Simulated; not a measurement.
Relaxing MgSc

All numbers below come from DFT PBE, scalar-relativistic, plane waves, PAW. Cutoff 420 eV, Γ-centred k mesh, Gaussian smearing, no spin polarisation in the final step.

This is the end of a relaxation of cell and atoms.

```
CELL_PARAMETERS angstrom
3.59841 0.00000 0.00000
0.00000 3.59841 0.00000
0.00000 0.00000 3.59841
ATOMIC_POSITIONS crystal
Mg 0.00000 0.00000 0.00000
Sc 0.50000 0.50000 0.50000
```

Formation energies are uncorrected and refer to the elements' standard structures at the same level.

Problem. What space group does it have?

Solution. Pm-3m (No. 221). Conventional cell: a = 3.598 Å. Around Mg lie 8 Sc at 3.12 Å and 6 Mg at 3.60 Å; around Sc lie 8 Mg at 3.12 Å and 6 Sc at 3.60 Å.

Problem. How far does it lie from the elements in energy?

Solution. -0.04 eV/atom.

Problem. Is it a metal?

Solution. Yes, bands cross the Fermi level on the 16×16×16 mesh.

The final run used a 16×16×16 mesh on its 2-atom cell and 0.10 eV smearing. For metals, differences of a few meV/atom aren't resolved.

Cost: 2 runs of about 0.45 core-minutes in all, on Arm Neoverse V1 (shared hosts).